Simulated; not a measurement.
**LaCo5 (P6/mmm): equation of state**

An exercise on one series of results from a longer session: the logs are not shown, and one member is left open.

Method: DFT PBE, scalar-relativistic, plane waves, PAW.

Spin polarisation is switched off on purpose; where the compound carries moments, volume, stiffness and gap are then not the real material's.

## Starting point

The structure is hexagonal, space group P6/mmm (No. 191). Conventional cell: a = 4.957 Å, b = 4.957 Å, c = 3.915 Å, α = 90.00°, β = 90.00°, γ = 120.00°. Around La (site symmetry 6/mmm) lie 18 Co at 2.86 to 3.16 Å. Around Co (site symmetry -6m2) lie 6 Co at 2.42 Å. Around Co (site symmetry mmm) lie 8 Co at 2.42 to 2.48 Å.

As a file:

```
CELL_PARAMETERS angstrom
4.95744 0.00000 0.00000
-2.47872 4.29327 0.00000
0.00000 0.00000 3.91458
ATOMIC_POSITIONS crystal
La 0.00000 0.00000 0.00000
Co 0.33333 0.66667 0.00000
Co 0.66667 0.33333 0.00000
Co 0.50000 0.00000 0.50000
Co 0.50000 0.50000 0.50000
Co 0.00000 0.50000 0.50000
```

An earlier run at PBE left this cell at 13.886 Å³/atom and -0.01 GPa (10×10×10 mesh).

Volume factors to run: 0.980, 1.020, 0.960, 1.040.

Set-up of the first run:

File input.yaml:

```yaml
crystal:
  lattice:
    - [4.9241724734, 0.0, 0.0]
    - [-2.4620862367, 4.2644584546, 0.0]
    - [0.0, 0.0, 3.8883063443]
  atoms:
    - { symbol: La, position: [0.0, 0.0, 0.0] }
    - { symbol: Co, position: [0.3333333333, 0.6666666667, 0.0] }
    - { symbol: Co, position: [0.6666666667, 0.3333333333, 0.0] }
    - { symbol: Co, position: [0.5, 0.0, 0.5] }
    - { symbol: Co, position: [0.5, 0.5, 0.5] }
    - { symbol: Co, position: [0.0, 0.5, 0.5] }
basis:
  ecutwfc: 420
  ecutrho_ratio: 4
kpoints:
  mp_grid: { grid: [10, 10, 10] }
hamiltonian:
  xc: pbe
scf:
  occupations: { method: gaussian, width: 0.05 }
output:
  forces: true
  stress: true
  eigenvalues: true
relax:
  f_tol: 0.01
  max_steps: 40
  cell: { stress_tol: 0.1, fix: [volume] }
```

Started as:

```
dft run input.yaml --threads 2 --pin off --max-ram 5120MiB --backend cpu --events-out ev --progress --plain --runs-dir out
```

Steps of the session up to this table: Scaling the volume by 0.980; At 1.020 of the relaxed volume; At 0.960 of the relaxed volume; Volume × 1.040.

One of the session's tables, all rows but one given; the rest of the session is left out.

It belongs to the step «Energy and pressure against volume». 

```
volume (Å³/atom)  energy (meV/atom)  pressure (GPa)
          13.331              11.29            6.85
          13.608                  ?               ?
          13.886               0.00           -0.01
          14.164               2.68           -2.94
          14.442              10.16           -5.57
```

Q: Estimate the row for volume (Å³/atom) = 13.608 from the others.

Worked estimate for «energy (meV/atom)». A straight line through the neighbours (13.331, 11.29) and (13.886, 0.00) gives 11.29 + (0.00 − 11.29) × (13.608 − 13.331) / (13.886 − 13.331) = 5.66; a parabola fitted to 3 rows on both sides gives 2.88.

As computed: energy (meV/atom): 2.67; pressure (GPa): 3.24. In «energy (meV/atom)» the line misses by +2.99 and the parabola by +0.21.

Cost: 5 of the runs behind this (inputs of 6 atoms) took 51 to 97 s of wall time each (median 66 s), on 2 threads of Intel Xeon at 2.7 GHz. The hosts were shared with other jobs. The program was a development build.
